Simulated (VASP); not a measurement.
Crystal: WO3.

```
CELL_PARAMETERS angstrom
3.80620 0.00000 0.00000
0.00000 3.80620 0.00000
0.00000 0.00000 3.80620
ATOMIC_POSITIONS crystal
W 0.00000 0.00000 0.00000
O 0.00000 0.00000 0.50000
O 0.00000 0.50000 0.00000
O 0.50000 0.00000 0.00000
```

The cell comes from a database or a generator and needn't be the stable form of this composition.

```yaml
Program: VASP 6.6.1
Task: relaxation of cell and atoms
Functional: PBE
Potentials_or_basis: VASP PAW PBE potentials, release 64 (W_sv, O)
Cutoff: 600 eV
k_mesh: 8 × 8 × 8
Occupations: gaussian, width 0.03 eV
Spin: no spin polarisation
```

At the start: pressure 5.2 GPa; volume 13.79 Å³/atom.

Question: Where does the relaxation end?

Answer: Over 3 steps the energy falls by 4.7 meV/atom and the volume is 14.09 Å³/atom (+2.2 %); space group Pm-3m (No. 221, to 0.05 Å).

The path:
```
step  energy change (eV)  largest force (eV/Å)  pressure (GPa)  volume (Å³)
   1              0.0000                0.0000            5.21        55.14
   2              0.0526                0.0000           -8.97        58.80
   3             -0.0190                0.0000           -0.05        56.35
```

Final structure:
```cif
data_structure
_symmetry_space_group_name_H-M 'P 1'
_symmetry_Int_Tables_number 1
_cell_length_a 3.8339
_cell_length_b 3.8339
_cell_length_c 3.8339
_cell_angle_alpha 90.000
_cell_angle_beta 90.000
_cell_angle_gamma 90.000
_cell_volume 56.35
loop_
_atom_site_label
_atom_site_type_symbol
_atom_site_fract_x
_atom_site_fract_y
_atom_site_fract_z
_atom_site_occupancy
W1 W 0.00000 0.00000 0.00000 1
O1 O 0.00000 0.00000 0.50000 1
O2 O 0.00000 0.50000 0.00000 1
O3 O 0.50000 0.00000 0.00000 1
```

The PBE cell relaxation behind this (4 atoms in its input) took 46 s (wall time) on one MPI rank of Intel Xeon Platinum 8488C (Sapphire Rapids). Command: `mpirun -np 1 vasp_std > vasp.out`. The host was shared with other jobs, which can slow a run.
